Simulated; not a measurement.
**Field gradients against strain in AgI**

```yaml
crystal:
  lattice:
    - [0.00000, 3.03350, 3.03350]
    - [3.03350, 0.00000, 3.03350]
    - [3.03350, 3.03350, 0.00000]
  atoms:
    - { symbol: Ag, position: [0.00000, 0.00000, 0.00000] }
    - { symbol: I, position: [0.50000, 0.50000, 0.50000] }
```

Atoms are numbered in the order listed.

The cell is COD entry 1509386, as deposited and not checked against the literature; nothing was relaxed.

Theory: DFT, PBE, all-electron PAW with datasets made for the crystal, scalar-relativistic.

Settings: a Γ-centred 8×8×8 k mesh, Fermi–Dirac smearing of 0.02 eV, cutoff 240 eV (chosen by the program for this cell), no spin polarisation.

The strain is applied along the Cartesian axes of the cell as listed (the other components stay zero). Fractional coordinates are held (clamped ions).

The columns are Cartesian components of the electric field gradient at the nuclei, in 10²¹ V/m².

No spin–orbit coupling: at heavy atoms the gradients can be off by tens of per cent for that reason.

Only quantities that a quadratic follows smoothly over the whole series are listed; rougher ones are left out.

| εzz | Vzz at Ag1 | Vzz at I2 |
| --- | --- | --- |
| -0.0300 | -1.40 | 4.46 |
| -0.0200 | -0.91 | 2.97 |
| 0.0000 | 0.00 | 0.00 |
| 0.0100 | 0.43 | -1.47 |
| 0.0200 | 0.84 | -2.93 |
| 0.0300 | 1.23 | -4.37 |

Problem. Fit the series and give the gradient–strain slopes.

Solution. Least-squares fits y = p0 + p1 x + p2 x² to the rows give Vzz at Ag1: p1 = 43.8, p2 = -95; Vzz at I2: p1 = -147, p2 = 51. The slopes p1 are in 10²¹ V/m² per unit strain, for clamped ions.

Problem. One run, at εzz = -0.0100, is withheld. Predict its row.

Solution. The fits give -0.45, 1.48; the run gave -0.45, 1.48.

Cost: 7 timed runs behind this (inputs of 2 atoms) took 7.5 to 13 s of wall time each (median 10 s), on one thread of Arm Neoverse V1 or Intel Xeon Platinum 8488C (Sapphire Rapids). Launch command: `dft run input.yaml --threads 1 --pin off --max-ram 3072MiB --backend cpu --events-out ev --progress --plain --runs-dir out`. The hosts were shared with other jobs. The program was a development build.
